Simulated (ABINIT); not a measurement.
Crystal: BaH2.

```
Ba H
1.0
     4.46203    0.00000    0.00000
    -2.23101    3.86423    0.00000
     0.00000    0.00000    6.05529
Ba H
2 4
Direct
  0.33333 0.66667 0.25000
  0.66667 0.33333 0.75000
  0.00000 0.00000 0.00000
  0.00000 0.00000 0.50000
  0.66667 0.33333 0.25000
  0.33333 0.66667 0.75000
```

The cell comes from a database or a generator and needn't be the stable form of this composition.

Base run:

| Item | Value |
| --- | --- |
| Program | ABINIT 10.8.3 (patched build) |
| Functional | PBE |
| Potentials or basis | JTH PAW PBE v2.0 |
| Cutoff | 816 eV |
| k mesh | 6 × 6 × 4 |
| Occupations | fermi-dirac, width 0.05 eV |
| Spin | no spin polarisation |

Its results: band gap on the k mesh 1.67 eV, indirect (least direct gap 2.71 eV); pressure -0.1 GPa.

Question: The run is repeated on the same cell with these changes: functional from PBE to WC; k mesh from 6 × 6 × 4 to 7 × 7 × 5. What comes out?

Answer: Band gap on the k mesh 1.70 eV, indirect (least direct gap 2.56 eV); pressure -2.0 GPa.

Several settings changed at once, so the effect can't be laid on one alone.

Caveats: this set's barium file shifts pressures by 1.5 GPa and gaps by 0.1 eV against other sets; spin-orbit coupling is left out, which moves the levels of the heavy elements; the PAW data sets were made with another functional, which shifts forces and pressure a little (some runs); the mesh misses the band edges, which the band path finds closer together (some runs).

Wall time of the runs with 6 atoms in the input: PBE single point, 68 s; WC band structure, 3.6 min. They ran on one thread of Arm Neoverse V1. Launch command: `abinit run.abi > log 2>&1`. The times give a sense of scale, and aren't a controlled comparison. The hosts were shared with other jobs.
